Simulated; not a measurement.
LaSe, DFT, PBEsol, all-electron PAW with datasets made for the crystal, scalar-relativistic, run on 1 thread of Intel(R) Xeon(R) 6975P-C (Granite Rapids) on a shared host.

The cell is COD entry 1537354, as deposited and not checked against the literature; nothing was relaxed. The listed cell was then made from it by scaling, straining or moving an atom.

Command: `dft run input.yaml --threads 1 --pin off --max-ram 3072MiB --backend cpu --events-out ev --progress --plain --runs-dir out`

```yaml
crystal:
  lattice:
    - [0.0, 3.083309175, 3.083309175]
    - [3.083309175, 0.0, 3.083309175]
    - [3.083309175, 3.083309175, 0.0]
  atoms:
    - { symbol: La, position: [0.0, 0.0, 0.0] }
    - { symbol: Se, position: [0.5, 0.5, 0.5] }
kpoints:
  mp_grid: { grid: [7, 7, 7] }
scf:
  occupations: { method: fermi_dirac, width: 0.02 }
hamiltonian:
  xc: pbesol
  pseudopotentials: { kind: all_electron, datasets: crystal }
output:
  forces: true
  stress: true
  eigenvalues: true
  efg: { contact_densities: true }
```

How large is the problem that the program sets up?

20 irreducible k-points, 537 plane waves at Γ, 22 bands.

Estimate the wall time and the peak memory.

4 s of wall time for 9 SCF iterations, with a peak of 0.52 GiB. Times on shared machines scatter by tens of per cent.
